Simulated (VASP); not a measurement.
A run of VASP 6.6.1 is set up as follows.

The input INCAR:

```
SYSTEM = GaAs
ALGO = Fast
EDIFF = 1E-7
ENCUT = 520
GGA = PS
ISIF = 2
ISMEAR = 0
LASPH = .True.
LCHARG = .False.
LREAL = .False.
LWAVE = .False.
NBANDS = 26
NELM = 100
PREC = Accurate
SIGMA = 0.1
```

The input KPOINTS:

```
k-points
0
Gamma
  6 6 4
  0 0 0
```

Contents of POSCAR:

```
GaAs
1.0
    4.0326626573      0.0000000000      0.0000000000
   -2.0163313287      3.4923883061      0.0000000000
    0.0000000000      0.0000000000      6.6275504725
Ga As
2 2
Direct
    0.3333333300      0.6666666700      0.0006830000
    0.6666666700      0.3333333300      0.5006830000
    0.3333333300      0.6666666700      0.3753170000
    0.6666666700      0.3333333300      0.8753170000
```

Potentials or basis: VASP PAW PBE potentials, release 64 (Ga_d, As).

The run is started by

```sh
$ cat potpaw_PBE.64/Ga_d/POTCAR potpaw_PBE.64/As/POTCAR > POTCAR
$ mpirun -np 1 vasp_std > vasp.out
```

Task: Estimate the pressure.

Result: -1.8 GPa.

Task: What does it give for the largest force?

Result: 0.010 eV/Å.

Task: What does it give for the band gap on the k mesh?

Result: 0.23 eV, direct.

Stress tensor (GPa, compression positive):
```
-1.84  0.00  0.00
 0.00 -1.84  0.00
 0.00  0.00 -1.75
```

Caveat: the PAW data sets were made with another functional, which shifts forces and pressure a little.

Cost: the PBEsol single point behind this (4 atoms in its input) took 34 s (wall time) on one MPI rank of AMD EPYC 9R45 (Zen 5). The host was shared with other jobs.
